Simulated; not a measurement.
RbCl: strain energy, fitted

RbCl, Pm-3m, a = 3.998 Å. This isn't the usual stable structure of the compound. The program: PBE, PAW, 420 eV, Γ-centred 6×6×6 mesh on 2 atoms, Gaussian smearing 0.02 eV; no spin polarisation. Series: uniaxial strain along c, with a, b and atoms relaxed; x is the strain in per cent. y is the free energy over the unstrained cell, V0 = 31.964 Å³/atom.

```
x (%) y (meV/atom)
 -4.5             ?
 -3.0          3.75
 -1.5          0.97
  0.0          0.00
  1.5          0.74
  3.0          3.12
  4.5          7.06
```

Fit y = c2 x² + c3 x³ to the other rows, turn c2 into a modulus, and predict the missing energy.

Least squares on the rows shown. y = 0.3872 x² − 0.009083 x³. In eV per unit strain² c2 is 3.872; this is Young's modulus along the axis (E = ½ Y V0 ε²): 2 × 3.872 × 160.2 / (31.964) = 39 GPa. The unstrained cell keeps some stress along the strain, worth a slope of -0.08 meV/atom per %, which the form leaves out. With a term in x⁴ added, the coefficient of x² becomes 0.3672, 5 % less, which shows how far this figure hangs on the form. At x = -4.5 the fit asked for gives 8.67 meV/atom. The run gave 8.47 meV/atom, so the fit is 0.20 meV/atom too high, 2.4 % of the span of the series, against an rms of 0.08 meV/atom on the fitted rows. The row lies outside the fitted range. With a term in x⁴ added, a fit to the same known rows predicts 9.22 meV/atom, further off still.

Timing: 14 of the runs behind this (inputs of 2 atoms) took 1 to 7.1 s of wall time each (median 4.7 s), on one thread (processor not recorded). Among them: PBE single point, 1 s; PBE cell relaxation (6 runs), 4 to 7.1 s each. Each time covers all that its run computed. The program was a development build.
